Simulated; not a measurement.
TaRu: equation of state with HSE06

The system is TaRu.

```xyz
2
Lattice="3.1870 0.0000 0.0000 0.0000 3.1870 0.0000 0.0000 0.0000 3.1870" Properties=species:S:1:pos:R:3 pbc="T T T"
Ta    1.5935    1.5935    1.5935
Ru    0.0000    0.0000    0.0000
```

```
Program             : unnamed code
Task                : equation of state
Functional          : HSE06
Potentials or basis : built-in PAW
Cutoff              : 420 eV
Density cutoff      : 1680 eV
k mesh              : 6 × 6 × 6
Occupations         : fermi-dirac, width 0.05 eV
Spin                : no spin polarisation
```

* Equilibrium volume: 15.56 Å³/atom
* Bulk modulus: 273 GPa
* Pressure derivative of the bulk modulus: 4.0

Energy against volume, from the lowest point:
```
volume (Å³/atom)  energy (meV/atom)
          15.214               6.81
          15.538               0.00
          15.861               4.85
          16.185              20.05
          16.509              44.65
          16.833              77.75
          17.156             118.52
```

All runs of the series together: 2.7 min on 2 threads of AMD EPYC 7R13 Processor (Zen 3), with other jobs on the host.

Caveat: the PAW data sets were made with another functional, which shifts forces and pressure a little. The run has no spin-orbit coupling, so splittings on Ta are missing.
